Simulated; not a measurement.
Runs of the program on Si. Symmetry: P6_3/mmc, No. 194, hexagonal system. The conventional cell has a = 3.831 Å, b = 3.831 Å, c = 6.333 Å, α = 90.00°, β = 90.00°, γ = 120.00°. Si (site symmetry 3m) has 4 Si at 2.35 to 2.37 Å as nearest neighbours. This isn't the form of Si at room conditions, which is diamond.

| level | gap on the mesh (eV) | pressure (GPa) | largest force (eV/Å) |
| --- | --- | --- | --- |
| r2SCAN | (c) | (a) | - |
| PBEsol | 0.31 | -0.5 | 0.01 |
| LDA | 0.32 | -2.1 | 0.02 |
| PBE | 0.42 | (b) | 0.01 |

Alike in all rows: task band structure; potentials or basis all-electron LAPW, scalar-relativistic; no spin polarisation; cell as given; k mesh 8 × 8 × 4; cutoff (eV) 197; smearing fermi-dirac 0.05 eV; basis error allowed 0.002 eV/atom.

Problem. Estimate the missing entries.

Solution. (a) 0.2; (b) 1.4; (c) 0.60.

Cost: 4 timed runs behind this (inputs of 4 atoms) took 11 to 13 s of wall time each, on 2 threads of AMD EPYC 7R43 (Zen 3). The hosts were shared with other jobs. The program was a development build.
